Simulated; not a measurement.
YAs, DFT, r2SCAN, all-electron LAPW, scalar-relativistic, run on 1 thread of Arm Neoverse V1 on a shared host.

The cell is COD entry 9008767, as deposited and not checked against the literature; nothing was relaxed.

Command: `dft run input.yaml --threads 1 --pin off --max-ram 2048MiB --backend cpu --events-out ev --progress --plain --runs-dir out`

```yaml
crystal:
  lattice:
    - [0.0, 2.893, 2.893]
    - [2.893, 0.0, 2.893]
    - [2.893, 2.893, 0.0]
  atoms:
    - { symbol: "Y", position: [0.0, 0.0, 0.0] }
    - { symbol: As, position: [0.5, 0.5, 0.5] }
kpoints:
  mp_grid: { grid: [12, 12, 12] }
  band_path:
    path:
      - [0.0, 0.0, 0.0]
      - [0.5, 0.0, 0.5]
      - [0.625, 0.25, 0.625]
      - [0.375, 0.375, 0.75]
      - [0.0, 0.0, 0.0]
      - [0.5, 0.5, 0.5]
      - [0.5, 0.25, 0.75]
      - [0.5, 0.0, 0.5]
    npoints: 5
scf:
  occupations: { method: fermi_dirac, width: 0.05 }
hamiltonian:
  xc: r2scan
  pseudopotentials: { kind: all_electron, lapw: { basis_error: 0.00025 } }
output:
  forces: true
  stress: true
  eigenvalues: true
```

(1) How large is the problem that the program sets up?

(2) About how long does it take, and how much memory does it use?

(3) And the same cell and mesh by PAW (frozen-core files), asked for forces, stress, eigenvalues, efg, write_density, write_potential, elf and the same band path, on the same hardware?

Results:

(1) 72 irreducible k-points, 531 plane waves at Γ, 32 bands.

(2) 60 s of wall time for 10 SCF iterations, with a peak of 0.59 GiB. Times on shared machines scatter by tens of per cent.

(3) 15 s, peak memory 0.5 GiB.
